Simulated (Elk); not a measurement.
# Band table of LaAs

```xyz
2
Lattice="0.0000 3.0991 3.0991 3.0991 0.0000 3.0991 3.0991 3.0991 0.0000" Properties=species:S:1:pos:R:3 pbc="T T T"
La    0.0000    0.0000    0.0000
As    3.0991    3.0991    3.0991
```

Atoms are numbered in the order listed.

Structure from Materials Project entry mp-708 (possibly hypothetical), not relaxed further.

No spin–orbit coupling, which matters for the heavy atoms here.

The calculation used Elk 11.2.3 with local patches, DFT, PBE, all-electron APW+lo, Dirac cores, scalar-relativistic bands.

The runs use a Γ-centred 8×8×8 k mesh, Fermi–Dirac smearing of 0.0816 eV, R·Kmax = 8 on the mean sphere radius, lmax = 10, no spin polarisation; local orbitals for empty d or f shells were added to the species files; no run of a second program bears this one out, and levels, gaps and moments can depend on Elk's basis and start.

Path points, in fractions of the reciprocal vectors: Γ (0.000, 0.000, 0.000), X (0.500, 0.000, 0.500), U (0.625, 0.250, 0.625), K (0.375, 0.375, 0.750), L (0.500, 0.500, 0.500), W (0.500, 0.250, 0.750). Levels in eV from the Fermi level; bands 7 to 28, counted from the lowest band of the run. The gap is zero.

```
# k(1/Å) point b7 b8 b9 b10 b11 b12 b13 b14 b15 b16 b17 b18 b19 b20 b21 b22 b23 b24 b25 b26 b27 b28
0.000 Γ -15.71 -15.71 -15.71 -9.86 0.06 0.06 0.06 1.62 1.62 1.62 2.27 2.47 2.47 2.74 2.74 2.74 3.42 3.47 3.47 3.47 8.12 14.21
0.048 - -15.72 -15.71 -15.71 -9.85 -0.01 0.05 0.05 1.60 1.64 1.64 2.28 2.47 2.48 2.74 2.74 2.74 3.36 3.47 3.47 3.62 8.14 14.09
0.097 - -15.73 -15.72 -15.72 -9.82 -0.21 0.02 0.02 1.53 1.70 1.70 2.31 2.47 2.51 2.75 2.75 2.75 3.34 3.49 3.49 3.90 8.21 13.78
0.145 - -15.74 -15.72 -15.72 -9.78 -0.48 -0.03 -0.03 1.44 1.79 1.79 2.36 2.47 2.54 2.76 2.76 2.78 3.36 3.52 3.52 4.30 8.33 13.40
0.193 - -15.76 -15.73 -15.73 -9.73 -0.77 -0.09 -0.09 1.33 1.90 1.90 2.40 2.47 2.55 2.77 2.77 2.80 3.40 3.56 3.56 4.78 8.50 13.00
0.241 - -15.79 -15.73 -15.73 -9.67 -1.07 -0.14 -0.14 1.21 2.02 2.02 2.45 2.47 2.56 2.79 2.79 2.84 3.47 3.63 3.63 5.31 8.70 12.59
0.290 - -15.82 -15.74 -15.74 -9.60 -1.34 -0.20 -0.20 1.09 2.13 2.13 2.47 2.48 2.56 2.81 2.81 2.88 3.55 3.71 3.71 5.88 8.95 12.19
0.338 - -15.85 -15.75 -15.75 -9.53 -1.59 -0.24 -0.24 0.96 2.22 2.22 2.48 2.52 2.55 2.84 2.84 2.92 3.64 3.82 3.82 6.47 9.22 11.82
0.386 - -15.88 -15.76 -15.76 -9.46 -1.79 -0.28 -0.28 0.83 2.31 2.31 2.48 2.55 2.55 2.87 2.87 2.97 3.75 3.96 3.96 7.07 9.52 11.48
0.434 - -15.91 -15.77 -15.77 -9.41 -1.94 -0.31 -0.31 0.70 2.37 2.37 2.48 2.54 2.57 2.90 2.90 3.03 3.87 4.11 4.11 7.65 9.85 11.01
0.483 - -15.94 -15.78 -15.78 -9.37 -2.05 -0.33 -0.33 0.58 2.42 2.42 2.48 2.54 2.59 2.93 2.93 3.09 3.99 4.28 4.28 8.21 10.19 10.36
0.531 - -15.97 -15.79 -15.79 -9.34 -2.10 -0.34 -0.34 0.47 2.46 2.46 2.48 2.53 2.61 2.96 2.96 3.15 4.13 4.44 4.44 8.71 9.73 10.55
0.579 - -15.99 -15.81 -15.81 -9.32 -2.10 -0.34 -0.34 0.36 2.48 2.49 2.49 2.53 2.62 2.99 2.99 3.21 4.27 4.59 4.59 9.03 9.23 10.59
0.628 - -16.01 -15.82 -15.82 -9.33 -2.05 -0.34 -0.34 0.27 2.48 2.51 2.51 2.53 2.63 3.01 3.01 3.27 4.41 4.73 4.73 8.51 9.48 10.54
0.676 - -16.03 -15.83 -15.83 -9.34 -1.96 -0.33 -0.33 0.18 2.48 2.53 2.53 2.53 2.64 3.03 3.03 3.33 4.56 4.83 4.83 7.95 9.70 10.57
0.724 - -16.05 -15.84 -15.84 -9.37 -1.84 -0.31 -0.31 0.10 2.48 2.52 2.54 2.54 2.65 3.05 3.05 3.39 4.70 4.90 4.90 7.43 9.80 10.68
0.772 - -16.06 -15.84 -15.84 -9.40 -1.69 -0.30 -0.30 0.03 2.48 2.52 2.56 2.56 2.66 3.07 3.07 3.44 4.83 4.94 4.94 6.96 9.83 10.88
0.821 - -16.07 -15.85 -15.85 -9.43 -1.54 -0.28 -0.28 -0.02 2.49 2.52 2.57 2.57 2.66 3.08 3.08 3.49 4.96 4.96 4.96 6.54 9.80 11.16
0.869 - -16.08 -15.86 -15.86 -9.45 -1.40 -0.27 -0.27 -0.06 2.49 2.52 2.58 2.58 2.67 3.10 3.10 3.52 4.96 4.96 5.06 6.19 9.74 11.50
0.917 - -16.09 -15.86 -15.86 -9.48 -1.29 -0.25 -0.25 -0.10 2.49 2.52 2.59 2.59 2.67 3.11 3.11 3.55 4.96 4.96 5.15 5.93 9.68 11.91
0.965 - -16.09 -15.86 -15.86 -9.49 -1.21 -0.25 -0.25 -0.11 2.49 2.53 2.59 2.59 2.68 3.11 3.11 3.57 4.95 4.95 5.20 5.76 9.64 12.37
1.014 X -16.09 -15.86 -15.86 -9.50 -1.18 -0.24 -0.24 -0.12 2.49 2.53 2.59 2.59 2.68 3.12 3.12 3.57 4.95 4.95 5.22 5.71 9.62 12.78
1.059 - -16.09 -15.87 -15.86 -9.49 -1.18 -0.36 -0.26 -0.01 2.49 2.52 2.59 2.59 2.68 3.08 3.11 3.64 4.94 4.94 5.24 5.71 9.60 12.54
1.103 - -16.09 -15.87 -15.86 -9.47 -1.19 -0.54 -0.31 0.15 2.48 2.52 2.59 2.59 2.68 3.01 3.10 3.82 4.91 4.94 5.31 5.74 9.56 12.25
1.148 - -16.08 -15.89 -15.86 -9.44 -1.19 -0.73 -0.40 0.31 2.48 2.52 2.58 2.59 2.67 2.94 3.10 4.05 4.87 4.92 5.38 5.82 9.48 11.95
1.193 - -16.08 -15.91 -15.85 -9.41 -1.20 -0.93 -0.50 0.47 2.47 2.51 2.58 2.60 2.67 2.88 3.09 4.32 4.81 4.90 5.39 6.00 9.40 11.63
1.238 - -16.07 -15.93 -15.85 -9.36 -1.21 -1.13 -0.62 0.65 2.47 2.50 2.58 2.60 2.67 2.84 3.09 4.62 4.74 4.88 5.36 6.25 9.31 11.30
1.283 - -16.05 -15.95 -15.84 -9.31 -1.34 -1.22 -0.75 0.84 2.46 2.48 2.57 2.60 2.67 2.80 3.10 4.65 4.84 4.95 5.31 6.54 9.22 10.97
1.327 - -16.04 -15.97 -15.83 -9.25 -1.54 -1.22 -0.87 1.03 2.45 2.46 2.57 2.60 2.67 2.78 3.11 4.55 4.80 5.24 5.30 6.86 9.15 10.64
1.372 U -16.03 -16.00 -15.82 -9.19 -1.73 -1.23 -1.00 1.24 2.44 2.44 2.56 2.61 2.68 2.76 3.14 4.44 4.76 5.15 5.67 7.17 9.09 10.32
1.420 - -16.03 -16.00 -15.82 -9.17 -1.79 -1.23 -1.04 1.32 2.40 2.46 2.56 2.61 2.68 2.75 3.16 4.38 4.75 5.13 5.74 7.33 9.09 10.24
1.468 - -16.04 -15.99 -15.82 -9.15 -1.85 -1.24 -1.09 1.43 2.36 2.47 2.56 2.61 2.68 2.74 3.19 4.26 4.76 5.14 5.71 7.61 9.11 10.15
1.515 - -16.04 -15.98 -15.83 -9.13 -1.91 -1.24 -1.14 1.56 2.31 2.49 2.56 2.61 2.68 2.74 3.24 4.12 4.78 5.16 5.64 7.93 9.17 10.08
1.563 - -16.05 -15.97 -15.83 -9.12 -1.95 -1.24 -1.18 1.69 2.24 2.50 2.55 2.61 2.68 2.73 3.31 3.96 4.79 5.19 5.57 8.25 9.28 10.01
1.611 - -16.05 -15.95 -15.84 -9.10 -1.98 -1.24 -1.21 1.83 2.16 2.51 2.55 2.62 2.68 2.72 3.41 3.80 4.81 5.22 5.50 8.48 9.47 9.97
1.659 - -16.06 -15.95 -15.85 -9.10 -2.00 -1.24 -1.22 1.95 2.07 2.52 2.55 2.62 2.68 2.72 3.52 3.65 4.82 5.23 5.46 8.60 9.69 9.96
1.706 - -16.06 -15.95 -15.85 -9.10 -2.00 -1.24 -1.22 1.95 2.07 2.52 2.55 2.62 2.68 2.72 3.52 3.65 4.82 5.23 5.46 8.60 9.69 9.96
1.754 - -16.05 -15.95 -15.84 -9.10 -1.98 -1.24 -1.21 1.83 2.16 2.51 2.55 2.62 2.68 2.72 3.41 3.80 4.81 5.22 5.50 8.48 9.47 9.97
1.802 - -16.05 -15.97 -15.83 -9.12 -1.95 -1.24 -1.18 1.69 2.24 2.50 2.55 2.61 2.68 2.73 3.31 3.96 4.79 5.19 5.57 8.25 9.28 10.01
1.850 - -16.04 -15.98 -15.83 -9.13 -1.91 -1.24 -1.14 1.56 2.31 2.49 2.56 2.61 2.68 2.74 3.24 4.12 4.78 5.16 5.64 7.93 9.17 10.08
1.897 - -16.04 -15.99 -15.82 -9.15 -1.85 -1.24 -1.09 1.43 2.36 2.47 2.56 2.61 2.68 2.74 3.19 4.26 4.76 5.14 5.71 7.61 9.11 10.15
1.945 - -16.03 -16.00 -15.82 -9.17 -1.79 -1.23 -1.04 1.32 2.40 2.46 2.56 2.61 2.68 2.75 3.16 4.38 4.75 5.13 5.74 7.33 9.09 10.24
1.993 K -16.03 -16.00 -15.82 -9.19 -1.73 -1.23 -1.00 1.24 2.44 2.44 2.56 2.61 2.68 2.76 3.14 4.44 4.76 5.15 5.67 7.17 9.09 10.32
2.042 - -16.03 -16.01 -15.81 -9.13 -1.93 -1.23 -1.13 1.47 2.41 2.42 2.56 2.61 2.68 2.75 3.19 4.31 4.70 5.04 6.09 7.46 9.05 10.05
2.091 - -16.05 -15.99 -15.80 -9.07 -2.11 -1.24 -1.23 1.69 2.37 2.41 2.56 2.61 2.68 2.74 3.26 4.18 4.63 4.93 6.52 7.64 9.04 9.89
2.140 - -16.07 -15.97 -15.79 -9.01 -2.27 -1.34 -1.22 1.90 2.33 2.39 2.55 2.62 2.68 2.73 3.37 4.04 4.56 4.81 6.95 7.62 9.06 9.92
2.188 - -16.09 -15.95 -15.78 -8.97 -2.40 -1.43 -1.21 2.07 2.28 2.36 2.55 2.62 2.68 2.72 3.52 3.89 4.48 4.69 7.36 7.44 9.10 10.10
2.237 - -16.10 -15.93 -15.77 -8.94 -2.49 -1.49 -1.19 2.20 2.23 2.33 2.54 2.63 2.68 2.72 3.69 3.75 4.40 4.58 7.17 7.74 9.17 10.31
2.286 - -16.10 -15.91 -15.76 -8.93 -2.54 -1.53 -1.15 2.17 2.29 2.30 2.54 2.63 2.68 2.72 3.62 3.87 4.32 4.49 6.88 8.04 9.26 10.45
2.335 - -16.10 -15.89 -15.75 -8.93 -2.56 -1.55 -1.11 2.11 2.26 2.35 2.53 2.63 2.67 2.72 3.49 3.96 4.24 4.45 6.64 8.17 9.37 10.45
2.384 - -16.09 -15.87 -15.74 -8.96 -2.54 -1.54 -1.06 2.04 2.22 2.38 2.53 2.63 2.67 2.72 3.36 3.94 4.16 4.45 6.49 8.08 9.49 10.32
2.433 - -16.08 -15.85 -15.73 -9.00 -2.48 -1.51 -1.00 1.98 2.18 2.40 2.53 2.63 2.66 2.73 3.25 3.86 4.09 4.40 6.45 7.80 9.61 10.12
2.482 - -16.06 -15.83 -15.73 -9.06 -2.38 -1.46 -0.92 1.91 2.13 2.41 2.52 2.63 2.65 2.73 3.16 3.74 4.01 4.26 6.49 7.42 9.71 9.94
2.530 - -16.03 -15.81 -15.72 -9.13 -2.24 -1.39 -0.84 1.84 2.07 2.40 2.52 2.63 2.64 2.73 3.07 3.61 3.95 4.08 6.52 6.99 9.76 9.86
2.579 - -16.00 -15.80 -15.72 -9.21 -2.07 -1.29 -0.74 1.78 2.01 2.38 2.51 2.62 2.63 2.74 3.00 3.47 3.88 3.90 6.44 6.53 9.75 9.94
2.628 - -15.97 -15.78 -15.72 -9.30 -1.88 -1.17 -0.64 1.72 1.95 2.34 2.51 2.60 2.62 2.74 2.94 3.32 3.73 3.82 6.08 6.24 9.63 10.19
2.677 - -15.93 -15.77 -15.71 -9.39 -1.65 -1.04 -0.54 1.67 1.89 2.28 2.51 2.58 2.62 2.75 2.89 3.18 3.60 3.76 5.63 5.94 9.44 10.57
2.726 - -15.89 -15.76 -15.71 -9.48 -1.40 -0.88 -0.43 1.63 1.84 2.20 2.51 2.55 2.61 2.75 2.85 3.05 3.50 3.70 5.20 5.59 9.20 11.05
2.775 - -15.85 -15.74 -15.71 -9.57 -1.14 -0.72 -0.32 1.60 1.78 2.10 2.51 2.51 2.60 2.75 2.82 2.95 3.41 3.64 4.80 5.20 8.95 11.59
2.824 - -15.81 -15.73 -15.71 -9.65 -0.87 -0.54 -0.22 1.58 1.74 1.99 2.47 2.50 2.59 2.75 2.79 2.88 3.35 3.59 4.43 4.81 8.71 12.15
2.873 - -15.78 -15.73 -15.71 -9.72 -0.61 -0.37 -0.12 1.58 1.69 1.88 2.42 2.50 2.57 2.75 2.77 2.82 3.31 3.55 4.10 4.44 8.51 12.72
2.921 - -15.75 -15.72 -15.71 -9.78 -0.36 -0.21 -0.05 1.58 1.66 1.78 2.36 2.49 2.54 2.75 2.76 2.79 3.29 3.51 3.83 4.10 8.34 13.26
2.970 - -15.73 -15.72 -15.71 -9.82 -0.14 -0.07 0.01 1.60 1.64 1.70 2.32 2.48 2.51 2.74 2.75 2.76 3.30 3.49 3.63 3.82 8.22 13.73
3.019 - -15.72 -15.71 -15.71 -9.85 0.01 0.03 0.05 1.61 1.62 1.64 2.28 2.47 2.48 2.74 2.74 2.74 3.35 3.47 3.51 3.60 8.14 14.08
3.068 Γ -15.71 -15.71 -15.71 -9.86 0.06 0.06 0.06 1.62 1.62 1.62 2.27 2.47 2.47 2.74 2.74 2.74 3.42 3.47 3.47 3.47 8.12 14.21
3.114 - -15.72 -15.71 -15.71 -9.85 0.02 0.04 0.04 1.62 1.63 1.63 2.28 2.48 2.48 2.74 2.74 2.74 3.35 3.49 3.49 3.58 8.14 14.08
3.161 - -15.73 -15.71 -15.71 -9.83 -0.10 -0.03 -0.03 1.62 1.66 1.66 2.31 2.50 2.50 2.74 2.75 2.75 3.29 3.57 3.57 3.76 8.21 13.76
3.207 - -15.75 -15.71 -15.71 -9.79 -0.28 -0.13 -0.13 1.61 1.70 1.70 2.36 2.52 2.52 2.74 2.77 2.77 3.26 3.70 3.70 3.99 8.32 13.35
3.253 - -15.78 -15.72 -15.72 -9.73 -0.50 -0.26 -0.26 1.60 1.75 1.75 2.41 2.54 2.54 2.74 2.79 2.79 3.26 3.88 3.88 4.25 8.47 12.91
3.299 - -15.81 -15.72 -15.72 -9.67 -0.74 -0.40 -0.40 1.60 1.82 1.82 2.46 2.56 2.56 2.74 2.82 2.82 3.27 4.10 4.10 4.55 8.65 12.47
3.345 - -15.85 -15.72 -15.72 -9.59 -1.00 -0.55 -0.55 1.61 1.89 1.89 2.50 2.57 2.57 2.74 2.86 2.86 3.29 4.36 4.36 4.85 8.86 12.05
3.392 - -15.89 -15.72 -15.72 -9.50 -1.25 -0.70 -0.70 1.62 1.97 1.97 2.54 2.58 2.58 2.74 2.90 2.90 3.32 4.65 4.65 5.16 9.07 11.70
3.438 - -15.94 -15.72 -15.72 -9.41 -1.51 -0.84 -0.84 1.64 2.04 2.04 2.57 2.59 2.59 2.74 2.96 2.96 3.36 4.96 4.96 5.46 9.26 11.45
3.484 - -15.98 -15.73 -15.73 -9.31 -1.76 -0.98 -0.98 1.67 2.12 2.12 2.60 2.60 2.60 2.74 3.03 3.03 3.41 5.29 5.29 5.73 9.38 11.36
3.530 - -16.03 -15.73 -15.73 -9.21 -1.99 -1.11 -1.11 1.72 2.18 2.18 2.61 2.61 2.62 2.74 3.12 3.12 3.47 5.63 5.63 5.95 9.42 11.04
3.576 - -16.07 -15.73 -15.73 -9.11 -2.21 -1.23 -1.23 1.77 2.24 2.24 2.61 2.61 2.64 2.75 3.23 3.23 3.53 5.98 5.98 6.09 9.44 10.63
3.623 - -16.11 -15.74 -15.74 -9.01 -2.41 -1.34 -1.34 1.84 2.28 2.28 2.62 2.62 2.66 2.75 3.35 3.35 3.61 6.13 6.33 6.33 9.50 10.24
3.669 - -16.15 -15.74 -15.74 -8.92 -2.60 -1.43 -1.43 1.90 2.32 2.32 2.62 2.62 2.67 2.75 3.48 3.48 3.69 6.07 6.67 6.67 9.65 9.87
3.715 - -16.18 -15.74 -15.74 -8.83 -2.76 -1.51 -1.51 1.97 2.35 2.35 2.62 2.62 2.68 2.75 3.62 3.62 3.80 5.92 7.01 7.01 9.52 9.52
3.761 - -16.21 -15.74 -15.74 -8.76 -2.89 -1.58 -1.58 2.03 2.37 2.37 2.63 2.63 2.68 2.75 3.75 3.75 3.92 5.72 7.32 7.32 9.21 9.21
3.807 - -16.23 -15.74 -15.74 -8.70 -3.00 -1.63 -1.63 2.09 2.38 2.38 2.63 2.63 2.69 2.75 3.87 3.87 4.05 5.49 7.61 7.61 8.94 8.94
3.854 - -16.25 -15.74 -15.74 -8.66 -3.08 -1.67 -1.67 2.13 2.39 2.39 2.63 2.63 2.69 2.75 3.96 3.96 4.20 5.26 7.87 7.87 8.70 8.70
3.900 - -16.26 -15.74 -15.74 -8.63 -3.13 -1.69 -1.69 2.15 2.40 2.40 2.63 2.63 2.69 2.75 4.02 4.02 4.34 5.07 8.08 8.08 8.50 8.50
3.946 L -16.26 -15.74 -15.74 -8.62 -3.14 -1.70 -1.70 2.16 2.39 2.39 2.63 2.63 2.69 2.75 4.04 4.04 4.41 4.98 8.22 8.22 8.37 8.37
3.994 - -16.26 -15.75 -15.75 -8.63 -3.13 -1.69 -1.69 2.16 2.39 2.40 2.63 2.63 2.69 2.75 4.01 4.04 4.40 5.02 8.09 8.10 8.49 8.50
4.042 - -16.25 -15.75 -15.75 -8.65 -3.09 -1.68 -1.67 2.16 2.38 2.40 2.63 2.63 2.69 2.75 3.94 4.04 4.38 5.15 7.91 7.92 8.67 8.67
4.089 - -16.24 -15.77 -15.75 -8.68 -3.03 -1.65 -1.64 2.15 2.37 2.40 2.62 2.63 2.69 2.74 3.85 4.03 4.36 5.31 7.72 7.73 8.84 8.86
4.137 - -16.23 -15.78 -15.76 -8.72 -2.94 -1.61 -1.60 2.13 2.34 2.40 2.61 2.63 2.69 2.74 3.76 3.99 4.36 5.49 7.50 7.56 9.03 9.04
4.185 - -16.21 -15.80 -15.76 -8.77 -2.84 -1.56 -1.55 2.11 2.31 2.41 2.60 2.62 2.69 2.73 3.68 3.92 4.39 5.64 7.25 7.44 9.21 9.21
4.233 - -16.19 -15.83 -15.77 -8.82 -2.72 -1.51 -1.49 2.09 2.27 2.43 2.59 2.62 2.69 2.73 3.62 3.84 4.44 5.74 6.99 7.39 9.37 9.41
4.281 - -16.17 -15.85 -15.78 -8.88 -2.59 -1.45 -1.44 2.07 2.23 2.44 2.58 2.62 2.68 2.73 3.58 3.76 4.51 5.76 6.70 7.46 9.50 9.61
4.328 - -16.15 -15.88 -15.79 -8.94 -2.45 -1.39 -1.38 2.05 2.17 2.46 2.57 2.62 2.68 2.72 3.56 3.69 4.58 5.69 6.40 7.63 9.60 9.82
4.376 - -16.12 -15.90 -15.81 -8.99 -2.30 -1.33 -1.33 2.03 2.12 2.48 2.56 2.62 2.68 2.72 3.55 3.64 4.66 5.57 6.10 7.88 9.67 10.02
4.424 - -16.09 -15.92 -15.83 -9.04 -2.16 -1.29 -1.28 2.01 2.08 2.50 2.55 2.62 2.68 2.72 3.55 3.60 4.73 5.42 5.80 8.19 9.71 10.01
4.472 - -16.06 -15.94 -15.84 -9.09 -2.03 -1.25 -1.23 2.00 2.04 2.51 2.55 2.62 2.68 2.72 3.57 3.59 4.80 5.27 5.52 8.52 9.73 9.97
4.519 - -16.04 -15.96 -15.86 -9.12 -1.92 -1.22 -1.20 1.99 2.01 2.53 2.54 2.62 2.67 2.71 3.59 3.60 4.86 5.14 5.26 8.87 9.74 9.94
4.567 - -16.01 -15.97 -15.88 -9.15 -1.82 -1.20 -1.19 1.98 1.99 2.54 2.54 2.61 2.67 2.71 3.61 3.62 4.90 5.03 5.06 9.23 9.74 9.92
4.615 - -15.99 -15.98 -15.90 -9.17 -1.76 -1.19 -1.18 1.98 1.98 2.54 2.55 2.61 2.67 2.71 3.64 3.64 4.90 4.96 4.96 9.57 9.74 9.90
4.663 W -15.98 -15.98 -15.91 -9.17 -1.74 -1.18 -1.18 1.98 1.98 2.55 2.55 2.61 2.67 2.71 3.65 3.65 4.86 4.93 4.96 9.74 9.88 9.89
4.709 - -16.00 -15.96 -15.91 -9.18 -1.71 -1.20 -1.15 1.82 2.11 2.54 2.55 2.61 2.67 2.72 3.52 3.80 4.79 4.96 4.99 9.21 9.72 10.10
4.755 - -16.01 -15.95 -15.90 -9.20 -1.64 -1.21 -1.12 1.64 2.21 2.53 2.56 2.61 2.67 2.73 3.41 3.97 4.70 4.96 5.08 8.62 9.57 10.32
4.801 - -16.03 -15.93 -15.90 -9.23 -1.52 -1.22 -1.07 1.44 2.29 2.53 2.56 2.60 2.67 2.74 3.33 4.14 4.60 4.96 5.17 8.04 9.47 10.56
4.847 - -16.04 -15.92 -15.90 -9.27 -1.37 -1.22 -1.01 1.23 2.36 2.52 2.57 2.60 2.67 2.76 3.26 4.32 4.50 4.95 5.25 7.48 9.40 10.83
4.893 - -16.05 -15.90 -15.89 -9.32 -1.21 -1.18 -0.93 1.02 2.40 2.52 2.57 2.59 2.67 2.79 3.22 4.39 4.48 4.95 5.32 6.96 9.37 11.10
4.939 - -16.06 -15.89 -15.88 -9.36 -1.21 -0.98 -0.84 0.80 2.43 2.52 2.58 2.59 2.67 2.82 3.18 4.27 4.63 4.95 5.37 6.50 9.38 11.38
4.985 - -16.07 -15.88 -15.88 -9.41 -1.20 -0.76 -0.74 0.58 2.46 2.52 2.58 2.59 2.67 2.87 3.15 4.14 4.74 4.95 5.41 6.12 9.43 11.67
5.031 - -16.08 -15.87 -15.87 -9.44 -1.19 -0.62 -0.56 0.38 2.47 2.52 2.59 2.59 2.67 2.92 3.13 3.98 4.83 4.95 5.39 5.86 9.49 11.96
5.078 - -16.09 -15.87 -15.87 -9.47 -1.19 -0.49 -0.40 0.18 2.48 2.52 2.59 2.59 2.67 2.99 3.12 3.80 4.90 4.95 5.32 5.75 9.55 12.25
5.124 - -16.09 -15.86 -15.86 -9.49 -1.18 -0.35 -0.28 0.00 2.49 2.52 2.59 2.59 2.67 3.07 3.12 3.65 4.94 4.95 5.24 5.71 9.60 12.53
5.170 X -16.09 -15.86 -15.86 -9.50 -1.18 -0.24 -0.24 -0.12 2.49 2.53 2.59 2.59 2.68 3.12 3.12 3.57 4.95 4.95 5.22 5.71 9.62 12.78
```

The Elk run behind this (2 atoms in its input) needed 68 s of wall time on one thread of Arm Neoverse V1. Launch command: `OMP_NUM_THREADS=1 elk`. The host was shared with other jobs, which can slow a run.
